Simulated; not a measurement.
## AuBr single point

Input file of the program:

```yaml
crystal:
  lattice:
    - [-3.517765, 3.517765, 4.689677]
    - [3.517765, -3.517765, 4.689677]
    - [3.517765, 3.517765, -4.689677]
  atoms:
    - { symbol: Au, position: [0.0, 0.0, 0.0] }
    - { symbol: Au, position: [0.0, 0.5, 0.0] }
    - { symbol: Au, position: [0.5, 0.0, 0.5] }
    - { symbol: Au, position: [0.0, 0.0, 0.5] }
    - { symbol: Br, position: [0.43, 0.18, 0.25] }
    - { symbol: Br, position: [0.18, 0.43, 0.75] }
    - { symbol: Br, position: [0.57, 0.82, 0.75] }
    - { symbol: Br, position: [0.82, 0.57, 0.25] }
  symmetry: { tolerance: 0.0003 }
kpoints:
  mp_grid: { grid: [5, 5, 5], shift: [0, 0, 0] }
  band_path:
    path:
      - [0.0, 0.0, 0.0]
      - [0.0, 0.0, 0.5]
      - [0.25, 0.25, 0.25]
      - [0.0, 0.5, 0.0]
      - [0.0, 0.0, 0.0]
      - [0.5, 0.5, -0.5]
      - [0.39066556, 0.60933444, -0.39066556]
      - [-0.39066556, 0.39066556, 0.39066556]
      - [0.0, 0.0, 0.0]
      - [0.0, 0.0, 0.5]
      - [-0.28133113, 0.28133113, 0.5]
    npoints: 6
magnetization:
  spin_polarized: false
scf:
  occupations: { method: fermi_dirac }
  lower_state_search: "off"
  max_iter: 200
hamiltonian:
  pseudopotentials: { kind: paw }
  xc: lda
basis:
  ecutwfc: 420
  fft_grid_basis: typed
output:
  forces: true
  stress: true
  eigenvalues: true
  bader: true
  populations: true
  elf: true
  write_potential: true
  volumetric_format: npy
  dos:
    e_range: [-12, 8]
    de: 0.05
    projected: { site_lists: { Au: [Au], Br: [Br] } }
checkpoint:
  read: saved_state
```

The saved state is an earlier solution for the same cell, perhaps on another mesh. 

Output (shortened):

```
Pseudopotentials: kind: paw
Pseudopotential: Au, paw, valence charge 19, recommended cutoff 420 eV (normal), Au.paw
Pseudopotential: Br, paw, valence charge 7, recommended cutoff 420 eV (normal), Br.paw
Functional definition: SPW92
  exchange = slater_x
  correlation = pw_c
Crystal: 8 atoms, lattice volume = 232.133 Å³
Basis set: ecut = 420 eV, 4523 PW (Γ)
Bands: 63, of which v1, the nominal top of the filled ones, is band 52 counted from 1 (51 counted from 0)
Symmetry: 16 space group operations
Space group: I41/amd (ITA 141), of the structure as read, at distance tolerance 1.8e-3 Å
k-points: 18 of 125
Initial density: read from a saved state, or passed on in memory by an earlier SCF of this step, an earlier step, the calling program or the single point that the run made first
Functional: x = slater, c = lda
Free energy (F): -62234.6833 eV
Harris-Foulkes:  -62234.6833 eV  (|F-HF|=1.31e-9)
Internal energy: -62234.6832 eV  (E = F + TS)
E sigma→0 (E₀):  -62234.6833 eV
Entropy (-TS):    0.0000 eV (-0.003 meV/atom)
Fermi energy:    7.0173 eV
--- Per-component energies (eV) ---
  E_band       = -1833.6144
  E_kinetic    = 2949.9910
  E_local      = -14232.9863  (includes V_loc(G=0)·N_el)
  E_nonlocal   = 615.6059
  E_hartree    = 5931.9813
  E_xc         = -1941.1651
  E_vxc        = -1506.1014  (∫ρ·V_xc dr)
  E_paw        = -46341.1325  (= ΣΔE_a)
  E_vpaw       = -1524.0898  (= ΣTr[D̂ρ^β])
  E_aug_tail   = 0.0051  (compensation charges beyond the density's cutoff)
  E_ewald      = -9219.8996
  E_core_change = 2.9169  (= ΣΔE_core)
  E_smearing   =  0.0000  (= −TS)
--- Forces (eV/Å), atoms counted from 1 ---
  atom   1  Au     0.0000     0.0000     0.0000
  atom   2  Au     0.0000     0.0000     0.0000
  atom   3  Au     0.0000     0.0000     0.0000
  atom   4  Au     0.0000     0.0000     0.0000
  atom   5  Br     0.0000     0.0000    -0.6231
  atom   6  Br     0.0000     0.0000    -0.6231
  atom   7  Br     0.0000     0.0000     0.6231
  atom   8  Br     0.0000     0.0000     0.6231
--- Stress (GPa, compression-positive) ---
       -3.2085       0.0000       0.0000
        0.0000      -3.2085       0.0000
        0.0000       0.0000      -5.2499
  P = ⅓ Tr σ = -3.8890 GPa (-38.890 kbar)
--- Löwdin populations: 8 sites ---
  site symbol       q [e]
     0     Au     18.7278
     1     Au     18.7278
     2     Au     18.7278
     3     Au     18.7278
     4     Br      7.1576
     5     Br      7.1576
     6     Br      7.1576
     7     Br      7.1576
  spilling = 0.0044 (of n_electrons = 104.0000)
--- Bader charges: 8 sites ---
  site symbol  charge [e]  shift [e]
     0     Au      0.1328     0.0033
     1     Au      0.1328     0.0033
     2     Au      0.1328     0.0033
     3     Au      0.1328     0.0033
     4     Br     -0.1328     0.0033
     5     Br     -0.1328     0.0033
     6     Br     -0.1328     0.0033
     7     Br     -0.1328     0.0033
```

Origin: a database entry at a rescaled volume.

The run behind this (8 atoms in its input) took 97 s of wall time on one thread (processor not recorded). The program was a development build.
